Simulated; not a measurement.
# PbSe (Clausthalite) (Fm-3m): further runs

Aim: see how the results for PbSe (Clausthalite) move with the level of theory and the settings. Levels: PBE, PBEsol. Tasks: band structure, single point, equation of state.

Everything below comes from runs of the program. Logs are shortened: lines on timing, memory, paths and dates and some standing lists are left out, and cuts for length are marked.

**What was measured.**

A printed reference work, monograph reports, for a bulk crystal of PbSe: band gap 0.28 eV (direct) at 300 K; band gap 0.15 eV (direct) at 4.2 K.

The results are compared with them further down.

### 1 Starting point

It takes space group Fm-3m (No. 225, cubic). The conventional cell has a = 6.121 Å, b = 6.121 Å, c = 6.121 Å, α = 90.00°, β = 90.00°, γ = 90.00°. Pb (site symmetry m-3m) is surrounded by 6 Se at 3.06 Å. Se (site symmetry m-3m) has 6 Pb at 3.06 Å as nearest neighbours.

### 2 Band structure, PBE

Input file input.yaml:

```yaml
crystal:
  lattice:
    - [0.0, 3.06065, 3.06065]
    - [3.06065, 0.0, 3.06065]
    - [3.06065, 3.06065, 0.0]
  atoms:
    - { symbol: Pb, position: [0.0, 0.0, 0.0] }
    - { symbol: Se, position: [0.5, 0.5, 0.5] }
hamiltonian:
  xc: pbe
  pseudopotentials: { kind: paw, source: dft }
kpoints:
  mp_grid: { grid: [8, 8, 8] }
  band_path:
    path:
      - [[0.0, 0.0, 0.0], [0.5, 0.0, 0.5], [0.5, 0.25, 0.75], [0.375, 0.375, 0.75], [0.0, 0.0, 0.0], [0.5, 0.5, 0.5], [0.625, 0.25, 0.625], [0.5, 0.25, 0.75], [0.5, 0.5, 0.5], [0.375, 0.375, 0.75]]
      - [[0.625, 0.25, 0.625], [0.5, 0.0, 0.5]]
    npoints: 14
scf:
  occupations: { method: fermi_dirac, width: 0.05 }
  n_extra_bands: 6
output:
  forces: true
  stress: true
  eigenvalues: true
  fatbands: false
  write_density: true
  write_potential: true
  elf: true
  volumetric_format: npy
```

Potentials or basis: built-in PAW earlier set.

On the command line:

```
$ dft run input.yaml --threads 2 --pin off --max-ram 5120MiB --backend cpu --events-out ev --progress --plain --runs-dir out
```

The program printed:

```text
Warning: RAYON_NUM_THREADS=2 ignored (pool sized by the plan → 2); use --threads N
scf.n_extra_bands = 6 over 19 filled bands (N_el = 38.0): the run solves 25 bands
Engine: dft, aarch64-unknown-linux-gnu
Pseudopotentials: kind: paw
Pseudopotential: Pb, paw, valence charge 22, recommended cutoff 580 eV (normal), Pb.paw
Pseudopotential: Se, paw, valence charge 16, recommended cutoff 580 eV (normal), Se.paw
Functional definition: PBE
  parameter kappa = 0.804
  parameter beta = 0.06672455060314922
  exchange = pbe_x(kappa = kappa, mu = beta*pi^2/3)
  correlation = pbe_c(beta = beta)
Crystal: 2 atoms, lattice volume = 57.342 Å³
Basis set: ecut = 580 eV, 1837 PW (Γ), exchange–correlation on 72×72×72 points (8 copies of the dense FFT grid, shifted against one another)
Bands: 25, of which v1, the nominal top of the filled ones, is band 19 counted from 1 (18 counted from 0)
Symmetry: 48 space group operations
Space group: Fm-3m (ITA 225), of the structure as read, at distance tolerance 3.9e-5 Å
k-points: 29 of 512
Non-local potential: Pb, projectors of the file, l = 0: 3, l = 1: 3, l = 2: 3, l = 3: 2
Non-local potential: Se, projectors of the file, l = 0: 2, l = 1: 2, l = 2: 3, l = 3: 1
PAW form: soft (Blöchl's): semilocal exchange-correlation on the pseudo side does not see the compensation charge
PAW one-centre angular grid: Pb, 590 points (default); XC on 64 Gauss nodes
PAW one-centre angular grid: Se, 590 points (default); XC on 64 Gauss nodes
Initial density: superposition of atomic densities (chi_scale 0.1, normalization cell, long waves kept (reshape's long-wave potential 0.00 eV rms))
Initial wavefunctions: pseudopotential atomic-orbital guess
Functional: x = pbe(κ = 0.804, μ = 0.2195149727645171), c = pbe(β = 0.06672455060314922)
SCF iter   1: F=—  HF=-20763.390933 eV  |F-HF|=—  |Δ(HF+E_count)|=         —  Δρ=2.06e-2  dr2=3.15e-1  ethr=3.10e-3  ⟨swp⟩=5.4  Hψ=3004  notcnv=0  defer=1
preconditioner: auto → none  [insulator: Δε(μ)=0.428 eV  Ē_g=17.154 eV  σ=0.050 eV  W_gap=0.97  n_scr=14 (ndim 8)  ℏωp=21.9 eV  f_vac=0.015  D(μ)=0.01/eV (n_scr^D=0)  ε∞_Penn≈2.6]
SCF iter   2: F=—  HF=-20763.328572 eV  |F-HF|=—  |Δ(HF+E_count)|=   6.24e-2  Δρ=8.70e-3  dr2=3.68e-2  ethr=8.28e-4  ⟨swp⟩=2.4  Hψ=1152  notcnv=0  defer=47
SCF iter   3: F=—  HF=-20763.325352 eV  |F-HF|=—  |Δ(HF+E_count)|=   3.22e-3  Δρ=3.74e-3  dr2=8.96e-3  ethr=9.67e-5  ⟨swp⟩=2.0  Hψ=1240  notcnv=0  defer=47
SCF iter   4: F=—  HF=-20763.325224 eV  |F-HF|=—  |Δ(HF+E_count)|=   1.28e-4  Δρ=7.07e-4  dr2=2.67e-4  ethr=2.36e-5  ⟨swp⟩=2.0  Hψ=879  notcnv=0  defer=47
SCF iter   5: F=—  HF=-20763.325312 eV  |F-HF|=—  |Δ(HF+E_count)|=   8.78e-5  Δρ=1.34e-4  dr2=5.29e-6  ethr=7.02e-7  ⟨swp⟩=2.0  Hψ=951  notcnv=0  defer=47
SCF iter   6: F=—  HF=-20763.325322 eV  |F-HF|=—  |Δ(HF+E_count)|=   1.05e-5  Δρ=4.14e-5  dr2=4.75e-7  ethr=1.39e-8  ⟨swp⟩=2.9  Hψ=1217  notcnv=0  defer=47
SCF iter   7: F=-20763.325323 eV  HF=-20763.325323 eV  |F-HF|=5.65e-9  |Δ(HF+E_count)|=   7.20e-7  Δρ=3.12e-6  dr2=3.17e-9  ethr=2.63e-10  ⟨swp⟩=13.9  Hψ=5207  notcnv=0
SCF 1 converged in 7 iterations: F = -20763.325323 eV  dr2 = 3.17e-9
NSCF: frozen V_eff on 142 k-points
SCF converged after 7 iterations
Free energy (F): -20763.325323 eV
Harris-Foulkes:  -20763.325323 eV  (|F-HF|=5.65e-9)
Internal energy: -20763.325003 eV  (E = F + TS)
E sigma→0 (E₀):  -20763.325163 eV
Entropy (-TS):   -0.000320 eV (-0.160 meV/atom)
Fermi energy:    10.686842 eV
--- Per-component energies (eV) ---
  E_band       = -1062.195199
  E_kinetic    = 977.446532
  E_local      = -7755.765064  (includes V_loc(G=0)·N_el)
  E_nonlocal   = 751.273674
  E_hartree    = 2654.829475
  E_xc         = -398.342887
  E_vxc        = -400.841029  (∫ρ·V_xc dr)
  E_paw        = -12099.844033  (= ΣΔE_a)
  E_vpaw       = 56.030153  (= ΣTr[D̂ρ^β])
  E_aug_tail   = -0.000317  (compensation charges beyond the density's cutoff)
  E_ewald      = -4892.922382
  E_smearing   = -0.000320  (= −TS)
  E_closure    = 0.000000  (closes the sum)
  Σ components = -20763.325323   (vs F -20763.325323, Δ=0.00e0)
--- Forces (eV/Å), atoms counted from 1 ---
  atom   1  Pb    -0.00000000     0.00000000     0.00000000
  atom   2  Se     0.00000000    -0.00000000    -0.00000000
  max |Σ_I F_I| component: 5.89e-29 eV/Å
--- Stress (GPa, compression-positive) ---
        2.443688       0.000000       0.000000
       -0.000000       2.443688      -0.000000
       -0.000000      -0.000000       2.443688
  P = ⅓ Tr σ = 2.4437 GPa (24.437 kbar)
--- Band table (eV; the first three rows and the last of 29) ---
  k-point 0: bands = ["-129.0091", "-70.7352", "-70.7352", "-70.7352", "-36.6809", "-36.6809", "-36.6786", "-36.6786", "-36.6786", "-6.3020", "-6.3020", "-6.3020", "-6.2983", "-6.2983", "-3.0596", "4.2361", "8.6583", "8.6583", "8.6583", "15.2573", "15.2573", "15.2573", "17.0605", "17.0605", "17.0605"]
  k-point 1: bands = ["-129.0091", "-70.7352", "-70.7352", "-70.7352", "-36.6809", "-36.6809", "-36.6786", "-36.6786", "-36.6786", "-6.3029", "-6.3029", "-6.3014", "-6.2962", "-6.2962", "-2.9414", "3.8413", "8.6994", "8.6994", "8.9356", "14.1922", "14.5806", "14.5806", "16.8796", "17.4043", "17.4043"]
  k-point 2: bands = ["-129.0091", "-70.7352", "-70.7352", "-70.7352", "-36.6809", "-36.6809", "-36.6786", "-36.6785", "-36.6785", "-6.3113", "-6.3113", "-6.3002", "-6.2849", "-6.2849", "-2.6167", "2.9703", "8.8191", "8.8191", "9.4924", "12.7035", "13.4570", "13.4570", "17.0716", "18.2700", "18.2700"]
  k-point 28: bands = ["-129.0091", "-70.7352", "-70.7352", "-70.7352", "-36.6809", "-36.6808", "-36.6785", "-36.6785", "-36.6785", "-6.3902", "-6.2988", "-6.2896", "-6.2896", "-6.2572", "-1.5956", "2.5248", "6.3081", "6.3081", "9.7434", "12.4332", "15.4887", "15.4887", "18.2731", "18.2731", "22.3585"]
```

It took 5.2 s on 2 threads of Arm Neoverse V1, shared host; peak memory 0.43 GiB.

What came out:

```yaml
Free_energy: -20763.3253 eV
Pressure: 2.4 GPa
Band_gap_on_the_k_mesh: 0.29 eV, direct
Band_gap_along_the_path: 0.29 eV, direct
```

Levels at the corners of the path, in eV from the valence-band top:
| point | band 15 | band 16 | band 17 | band 18 | band 19 | band 20 | band 21 | band 22 | band 23 | band 24 |
| --- | --- | --- | --- | --- | --- | --- | --- | --- | --- | --- |
| Γ | -13.60 | -6.31 | -1.88 | -1.88 | -1.88 | 4.72 | 4.72 | 4.72 | 6.52 | 6.52 |
| X | -12.17 | -7.38 | -4.99 | -3.24 | -3.24 | 3.69 | 5.61 | 5.61 | 6.04 | 11.33 |
| W | -12.14 | -8.02 | -4.23 | -4.23 | -0.80 | 1.89 | 4.95 | 4.95 | 7.73 | 7.73 |
| K | -12.18 | -8.04 | -4.58 | -2.73 | -2.40 | 3.39 | 4.02 | 5.44 | 5.83 | 10.11 |
| Γ | -13.60 | -6.31 | -1.88 | -1.88 | -1.88 | 4.72 | 4.72 | 4.72 | 6.52 | 6.52 |
| L | -12.54 | -8.80 | -1.48 | -1.48 | 0.00 | 0.29 | 1.70 | 1.70 | 8.54 | 10.17 |
| U | -12.18 | -8.04 | -4.58 | -2.73 | -2.40 | 3.39 | 4.02 | 5.44 | 5.83 | 10.11 |
| W | -12.14 | -8.02 | -4.23 | -4.23 | -0.80 | 1.89 | 4.95 | 4.95 | 7.73 | 7.73 |
| L | -12.54 | -8.80 | -1.48 | -1.48 | 0.00 | 0.29 | 1.70 | 1.70 | 8.54 | 10.17 |
| K | -12.18 | -8.04 | -4.58 | -2.73 | -2.40 | 3.39 | 4.02 | 5.44 | 5.83 | 10.11 |
| U | -12.18 | -8.04 | -4.58 | -2.73 | -2.40 | 3.39 | 4.02 | 5.44 | 5.83 | 10.11 |
| X | -12.17 | -7.38 | -4.99 | -3.24 | -3.24 | 3.69 | 5.61 | 5.61 | 6.04 | 11.33 |

Caveat: spin-orbit coupling is left out, which as a rule narrows the gap of such compounds by several tenths of an eV.

### 3 Single point, PBE, 26.95 Å³/atom (volume scaled by 0.94)

Input file input.yaml:

```yaml
crystal:
  lattice:
    - [0.0, 2.9981702236, 2.9981702236]
    - [2.9981702236, 0.0, 2.9981702236]
    - [2.9981702236, 2.9981702236, 0.0]
  atoms:
    - { symbol: Pb, position: [0.0, 0.0, 0.0] }
    - { symbol: Se, position: [0.5, 0.5, 0.5] }
hamiltonian:
  xc: pbe
  pseudopotentials: { kind: nc, accuracy: standard }
kpoints:
  mp_grid: { grid: [8, 8, 8] }
scf:
  occupations: { method: fermi_dirac, width: 0.05 }
output:
  forces: true
  stress: true
  eigenvalues: true
  write_density: true
  write_potential: true
  elf: true
  volumetric_format: npy
```

Potentials or basis: PseudoDojo standard (PBE files).

On the command line:

```
$ dft run input.yaml --threads 2 --pin off --max-ram 5120MiB --backend cpu --events-out ev --progress --plain --runs-dir out
```

It took 4.1 s on 2 threads of Arm Neoverse V1, shared host; peak memory 0.43 GiB.

It converged, with:

```
Free energy            : -5201.6929 eV
Pressure               : 6.3 GPa
Band gap on the k mesh : 0.07 eV, direct
```

Caveat: spin-orbit coupling is left out, which as a rule narrows the gap of such compounds by several tenths of an eV.

### 4 Single point, PBE, 27.52 Å³/atom (volume scaled by 0.96)

Input file input.yaml:

```yaml
crystal:
  lattice:
    - [0.0, 3.0192847941, 3.0192847941]
    - [3.0192847941, 0.0, 3.0192847941]
    - [3.0192847941, 3.0192847941, 0.0]
  atoms:
    - { symbol: Pb, position: [0.0, 0.0, 0.0] }
    - { symbol: Se, position: [0.5, 0.5, 0.5] }
hamiltonian:
  xc: pbe
  pseudopotentials: { kind: nc, accuracy: standard }
kpoints:
  mp_grid: { grid: [8, 8, 8] }
scf:
  occupations: { method: fermi_dirac, width: 0.05 }
output:
  forces: true
  stress: true
  eigenvalues: true
```

On the command line:

```
$ dft run input.yaml --threads 2 --pin off --max-ram 5120MiB --backend cpu --events-out ev --progress --plain --runs-dir out
```

Wall time 2.7 s (2 threads of Arm Neoverse V1, shared host); peak memory 0.42 GiB.

Results (log left out):

```yaml
Free_energy: -5201.7325 eV
Pressure: 4.8 GPa
Band_gap_on_the_k_mesh: 0.15 eV, direct
```

Caveat: spin-orbit coupling is left out, which as a rule narrows the gap of such compounds by several tenths of an eV.

(Part 1 of 2 ends here.)
